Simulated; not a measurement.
# AgRhO2 (R-3m) under strain

A 4-atom cell of AgRhO2 (R-3m) from a materials database, relaxed with r2SCAN. It is trigonal, R-3m (No. 166); a = 3.074 Å, c = 18.686 Å in the conventional setting, 12.75 Å³ an atom. Around Ag lie 2 O at 2.10 Å; around Rh lie 6 O at 2.04 Å; around O lie 3 Rh at 2.04 Å and 1 Ag at 2.10 Å.

The axes x, y and z are those of this cell:
```xyz
4
Lattice="1.5372 0.8875 6.2288 -1.5372 0.8875 6.2288 0.0000 -1.7750 6.2288" Properties=species:S:1:pos:R:3 pbc="T T T"
Ag    0.0000    0.0000    0.0000
Rh    0.0000    0.0000    9.3431
O     0.0000    0.0000   16.5826
O     0.0000    0.0000    2.1037
```

Unstrained: The PBE gap is indirect, 0.469 eV (k = (-0.010, 0.354, -0.370) to k = (0.096, 0.414, 0.414)), below the direct gap of 0.713 eV at k = (0.100, 0.400, 0.400). The r2SCAN gap is indirect, 0.859 eV (k = (-0.010, 0.354, -0.370) to k = (0.096, 0.414, 0.414)), below the direct gap of 1.113 eV at k = (0.100, 0.400, 0.400). With HSE06 the valence top lies at k = (-0.010, 0.354, -0.370) and the conduction bottom at k = (0.096, 0.414, 0.414), 2.111 eV higher; the smallest vertical gap, at k = (0.100, 0.400, 0.400), is 2.456 eV. Meshes: PBE 10×10×10, r2SCAN 10×10×10, HSE06 6×6×6. Strains are changes of length per length. After each strain the atoms were relaxed again with r2SCAN within the symmetry that the strain leaves, so tilts or polar shifts that break it weren't tested; points keep the names that they have in the unstrained zone. The values are computed, spin-unpolarised, and not measurements.

Changes of the least gap in eV (an overlap counts as a negative gap):
```
                            strain  volume change (%)  space group     PBE  r2SCAN   HSE06  energy rise, r2SCAN (meV/atom)
  isotropic +5.1 % on every length              +16.1         R-3m  -0.334  -0.385  -0.438                           127.2
 isotropic +1.61 % on every length               +4.9         R-3m  -0.074  -0.096  -0.065                            14.6
          uniaxial +0.44 % along x               +0.4         C2/m  -0.003  -0.004  -0.003                             0.2
biaxial +1.79 % in x and y, z held               +3.6         R-3m  -0.020  -0.032  +0.039                             8.2
```

Isotropic +5.1 % on every length. HSE06: the gap goes from 2.111 to 1.673 eV (-0.438 eV); the edges go from (-0.010, 0.354, -0.370) → (0.096, 0.414, 0.414) to (0.458, -0.490, -0.479) → (0.100, 0.400, 0.400). Stress change with r2SCAN, compression positive: xx -16.33, yy -16.33, zz -18.34 GPa.

Isotropic +1.61 % on every length. HSE06: the gap goes from 2.111 to 2.046 eV (-0.065 eV); the edges go from (-0.010, 0.354, -0.370) → (0.096, 0.414, 0.414) to (0.427, -0.479, -0.474) → (0.100, 0.400, 0.400). Stress change with r2SCAN, compression positive: xx -6.57, yy -6.57, zz -8.20 GPa.

Uniaxial +0.44 % along x, other directions held. HSE06: the gap goes from 2.111 to 2.108 eV (-0.003 eV); the edges go from (-0.010, 0.354, -0.370) → (0.096, 0.414, 0.414) to (0.365, -0.365, 0) → (0.096, 0.414, 0.414). Stress change with r2SCAN, compression positive: xx -1.02, yy -0.43, zz -0.54 GPa.

Biaxial +1.79 % in x and y, z held. HSE06: the gap goes from 2.111 to 2.150 eV (+0.039 eV); the edges go from (-0.010, 0.354, -0.370) → (0.096, 0.414, 0.414) to (0.438, -0.490, -0.469) → (0.089, 0.409, 0.409). Stress change with r2SCAN, compression positive: xx -5.54, yy -5.54, zz -4.06 GPa.

The runs are scalar-relativistic, without spin-orbit coupling.

Where an edge lies off the special points, it is a point of the mesh or the k point where a search put PBE's edge or least direct gap, reused for the other functionals, whose own edges may lie a little apart.

Coordinates of k points refer to the reciprocal vectors of the primitive cell of the runs.

Wall-clock times with 4 atoms in the input: PBE single point (5 runs), 2.7 to 5.9 s each; r2SCAN single point (5 runs), 7.6 to 13 s each; HSE06 single point (5 runs), 96 s to 2.1 min each. They ran on 4 threads of Arm Neoverse V1. Launch command: `dft run input.yaml --threads 4 --pin off --max-ram 4608MiB --backend cpu --events-out ev --progress --plain --runs-dir out`. The times give a sense of scale, and aren't a controlled comparison. The hosts were shared, so the times are rough. The program was a development build.
